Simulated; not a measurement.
HfB:

```xyz
2
Lattice="0.0000 2.3100 2.3100 2.3100 0.0000 2.3100 2.3100 2.3100 0.0000" Properties=species:S:1:pos:R:3 pbc="T T T"
Hf    2.3100    2.3100    2.3100
B     0.0000    0.0000    0.0000
```

```yaml
Program: an electronic-structure code
Task: relaxation of cell and atoms
Functional: BLYP
Potentials_or_basis: built-in PAW
Cutoff: "420 eV (not typed: the program's choice for these potentials)"
k_mesh: 10 × 10 × 10
Occupations: fermi-dirac, width 0.05 eV
Spin: no spin polarisation
```

At the start: volume 12.33 Å³/atom.

How do energy, volume and symmetry change on relaxing?

It ends after 7 steps and the volume is 14.59 Å³/atom (+18.4 %); space group Fm-3m (No. 225, to 0.05 Å).

Step by step:
```csv
step,energy change (eV),largest force (eV/Å),volume (Å³)
1,0.0000,0.0000,24.65
2,-0.4341,0.0000,28.35
3,-0.4447,0.0000,28.99
4,-0.4450,0.0000,29.15
5,-0.4504,0.0000,29.15
6,-0.4504,0.0000,29.19
7,-0.4504,0.0000,29.19
```

Final structure:
```cif
data_structure
_symmetry_space_group_name_H-M 'P 1'
_symmetry_Int_Tables_number 1
_cell_length_a 3.4559
_cell_length_b 3.4559
_cell_length_c 3.4559
_cell_angle_alpha 60.000
_cell_angle_beta 60.000
_cell_angle_gamma 60.000
_cell_volume 29.19
loop_
_atom_site_label
_atom_site_type_symbol
_atom_site_fract_x
_atom_site_fract_y
_atom_site_fract_z
_atom_site_occupancy
Hf1 Hf 0.50000 0.50000 0.50000 1
B1 B 0.00000 0.00000 0.00000 1
```

Caveat: the volume moved by over 15 %; the plane-wave basis is chosen anew once the cell has moved, so the energies of steps on either side of that aren't comparable; the volume moved by +18 % from the deposited cell, more than functionals usually miss; the PAW data sets come from PBE, with cores solved anew for the run's functional, which leaves a small shift of forces and pressure.

Cost: the BLYP cell relaxation behind this (2 atoms in its input) took 4.8 s (wall time) on 2 threads of Intel Xeon 6975P-C (Granite Rapids), with a peak memory of 0.38 GiB. Launch command: `dft run input.yaml --threads 2 --pin off --max-ram 5632MiB --backend cpu --events-out ev --progress --plain --runs-dir out`. The host was shared, and the program was a development build.
